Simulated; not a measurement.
**InP: the effect of functional**

InP:

```
In P
1.0
     0.00000    2.98798    2.98798
     2.98798    0.00000    2.98798
     2.98798    2.98798    0.00000
In P
1 1
Direct
  0.00000 0.00000 0.00000
  0.75000 0.75000 0.75000
```

The cell isn't the ideal one: volume scaled by 1.06.

Alike in all runs:

- Program: an electronic-structure code
- Task: single point
- Potentials or basis: all-electron LAPW, scalar-relativistic
- Basis error allowed: 0.001 eV/atom
- k mesh: 8 × 8 × 8
- Occupations: fermi-dirac, width 0.05 eV
- Spin: no spin polarisation

Question: One run gave: gap on the mesh 0.16 eV; pressure -4.5 GPa. Which functional did it use?
A. PBEsol
B. LDA
C. r2SCAN

Answer: B.

```tsv
functional	cutoff	gap on the mesh (eV)	pressure (GPa)
LDA	233 eV (chosen from the basis error)	0.16	-4.5
PBEsol	233 eV (chosen from the basis error)	0.30	-2.9
r2SCAN	232 eV (chosen from the basis error)	0.82	-2.2
```

Caveats: spin-orbit coupling is left out, which moves the levels of the heavy elements.

Wall time of the runs with 2 atoms in the input: LDA single point, 18 s; PBEsol single point, 18 s; r2SCAN single point, 22 s. They ran on one thread of Arm Neoverse N1. This isn't a like-for-like benchmark. The hosts were shared, and the program was a development build.
